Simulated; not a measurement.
# MnFeAs, settings compared

Launch command:

```bash
dft run input.yaml --threads 1 --pin off --max-ram 2560MiB --backend cpu --events-out ev --progress --plain --runs-dir out
```

input.yaml:

```yaml
crystal:
  lattice:
    - [6.290923, 0.0, 0.0]
    - [-3.145461, 5.448102, 0.0]
    - [0.0, 0.0, 3.559801]
  atoms:
    - { symbol: Fe, position: [0.2557, 0.0, 0.0] }
    - { symbol: Fe, position: [0.7443, 0.7443, 0.0] }
    - { symbol: Fe, position: [0.0, 0.2557, 0.0] }
    - { symbol: As, position: [0.3333, 0.6667, 0.0] }
    - { symbol: As, position: [0.6667, 0.3333, 0.0] }
    - { symbol: As, position: [0.0, 0.0, 0.5] }
    - { symbol: Mn, position: [0.59, 0.0, 0.5] }
    - { symbol: Mn, position: [0.41, 0.41, 0.5] }
    - { symbol: Mn, position: [0.0, 0.59, 0.5] }
  symmetry: { tolerance: 0.0003 }
kpoints:
  mp_grid: { grid: [4, 4, 5], shift: [0, 0, 0] }
magnetization:
  spin_polarized: false
scf:
  occupations: { method: fermi_dirac }
hamiltonian:
  pseudopotentials: { kind: paw }
  xc: pbe
basis:
  ecutwfc: 420
output:
  forces: true
  stress: true
  eigenvalues: true
  write_density: true
  write_potential: true
  elf: true
  volumetric_format: npy
```

Origin of the cell: a database entry, scaled a little.

The smearing width isn't typed, so it takes its default of 0.1 eV.

Output of this run (shortened):

```
SCF iter   1: F=—  HF=-39705.072950 eV  Δρ=5.22e-3  dr2=2.41e-2  defer=1
SCF iter   2: F=—  HF=-39705.072741 eV  Δρ=2.51e-3  dr2=6.04e-3  defer=1
SCF iter   3: F=—  HF=-39705.072972 eV  Δρ=8.84e-4  dr2=6.28e-4  defer=1
SCF iter   4: F=—  HF=-39705.072950 eV  Δρ=2.12e-4  dr2=4.95e-5  defer=1
SCF iter   5: F=—  HF=-39705.072994 eV  Δρ=1.15e-4  dr2=7.26e-6  defer=1
SCF iter   6: F=—  HF=-39705.072993 eV  Δρ=5.33e-5  dr2=1.97e-6  defer=1
SCF iter   7: F=—  HF=-39705.072993 eV  Δρ=2.25e-5  dr2=3.89e-7  defer=1
SCF iter   8: F=—  HF=-39705.072993 eV  Δρ=8.51e-6  dr2=1.17e-7
SCF iter   9: F=-39705.072993 eV  HF=-39705.072993 eV  Δρ=4.33e-6  dr2=1.03e-8
SCF 1 converged in 9 iterations: F = -39705.072993 eV  dr2 = 1.03e-8
SCF converged after 9 iterations
Free energy (F): -39705.072993 eV
Harris-Foulkes:  -39705.072993 eV  (|F-HF|=6.85e-9)
Internal energy: -39704.432905 eV  (E = F + TS)
E sigma→0 (E₀):  -39704.752949 eV
Entropy (-TS):   -0.640088 eV (-71.121 meV/atom)
Fermi energy:    16.494578 eV
--- Per-component energies (eV) ---
  E_band       = -1804.971187
  E_kinetic    = 2288.929914
  E_local      = -16120.681976  (includes V_loc(G=0)·N_el)
  E_nonlocal   = -624.784977
  E_hartree    = 7448.304851
  E_xc         = -931.384461
  E_vxc        = -1129.311623  (∫ρ·V_xc dr)
  E_paw        = -13514.246361  (= ΣΔE_a)
  E_vpaw       = -1115.732895  (= ΣTr[D̂ρ^β])
  E_aug_tail   = 0.002408  (compensation charges beyond the density's cutoff)
  E_ewald      = -18250.572303
  E_smearing   = -0.640088  (= −TS)
  Σ components = -39705.072993   (vs F -39705.072993, Δ=0.00e0)
--- Forces (eV/Å), atoms counted from 1 ---
  atom   1  Fe     0.124790    -0.000000     0.000000
  atom   2  Fe    -0.062395    -0.108071     0.000000
  atom   3  Fe    -0.062395     0.108071     0.000000
  atom   4  As     0.000000    -0.000000     0.000000
  atom   5  As     0.000000    -0.000000     0.000000
  atom   6  As    -0.000000     0.000000    -0.000000
  atom   7  Mn     0.382314    -0.000000     0.000000
  atom   8  Mn    -0.191157    -0.331094     0.000000
  atom   9  Mn    -0.191157     0.331094    -0.000000
  max |Σ_I F_I| component: 1.39e-16 eV/Å
--- Stress (GPa, compression-positive) ---
      -22.619425       0.000000      -0.000000
       -0.000000     -22.619425      -0.000000
       -0.000000      -0.000000      -8.381993
  P = ⅓ Tr σ = -17.8736 GPa (-178.736 kbar)
```

The same input was run again with these changes:

1. `scf.eigensolver.kind` default → davidson; `basis.precision` default → f64; `basis.xc_grid` default → 1; `scf.occupations.method` fermi_dirac → tetrahedron_uncorrected
2. `hamiltonian.xc` pbe → pbesol
3. `crystal.symmetry` { tolerance: 0.0003 } → { detect: false }; `kpoints.mp_grid.shift` [0, 0, 0] → [0.5, 0.5, 0.5]; `hamiltonian.xc` pbe → revpbe
4. `scf.max_iter` default → many

| run | end | SCF iterations | P (GPa) | max force component (eV/Å) | moment (μB) | ΔE(σ→0) (meV/atom) |
| --- | --- | --- | --- | --- | --- | --- |
| base | converged | 9 | -17.87 | 0.382 | – | 0 |
| 1 | converged | 11 | -18.56 | 0.450 | – | 0.12 |
| 2 | converged | 9 | -24.76 | 0.395 | – | – |
| 3 | converged | 8 | -15.22 | 0.377 | – | – |
| 4 | input refused | 0 | – | – | – | – |

Energies are compared only where functional, datasets, charge and starting cell are the same.

Caveats of the base run: no spin polarisation, so a magnetic state may lie lower; the k mesh is coarse if the cell is a metal.

Run 3: forces of this functional can be a tenth off on datasets made under PBE.

Time of the base run: 9.8 s on 1 thread of Intel(R) Xeon(R) 6975P-C (Granite Rapids), on a shared host, peak memory 0.49 GiB, from the program's own first density.
